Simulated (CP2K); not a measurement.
Runs of CP2K 2026.2 on SiC (Moissanite 3C). It takes space group F-43m (No. 216, cubic). Conventional cell: a = 4.358 Å, b = 4.358 Å, c = 4.358 Å, α = 90.00°, β = 90.00°, γ = 90.00°. Si (site symmetry -43m) is surrounded by 4 C at 1.89 Å. C (site symmetry -43m) has 4 Si at 1.89 Å as nearest neighbours. 

```csv
task,level,cell,EPS_DEFAULT,NGRIDS,gap on the mesh (eV),pressure (GPa),V0 of scaled cells (Å³/atom),B0 (GPa)
single point,PBE,"atoms moved at random, drawn with an rms of 0.05 Å",1.0E-10,4,1.21,3.3,-,-
equation of state,PBE,as given,1.0E-10,4,-,-,(a),211
single point,PBE,as given,1.0E-10,5,1.55,2.7,-,-
equation of state,PBEsol,as given,1.0E-9,5,-,-,(b),216
```

Alike in all rows: potentials or basis POTENTIAL_UZH Si GTH-PBE-q4, C GTH-PBE-q4; TZVP-MOLOPT-PBE-GTH basis; no spin polarisation; k mesh 10 × 10 × 10; smearing fermi-dirac 0.05 eV.

Q: Fill in the values left out.

A: (a) 10.47; (b) 10.43.

Caveats: the basis of atomic orbitals isn't converged, which shifts pressures, moduli and gaps; the potentials were made for another functional, which shifts forces and pressure (some runs).

A k mesh can miss the band edges.

Wall-clock times with 2 atoms in the input: PBE single point (2 runs), 59 to 88 s each on one thread; PBEsol equation of state, 4.8 min on 2 threads; PBE equation of state, 4.9 min on one thread. They ran on Arm Neoverse V1. The times give a sense of scale, and aren't a controlled comparison. The hosts were shared with other jobs, which can slow a run.
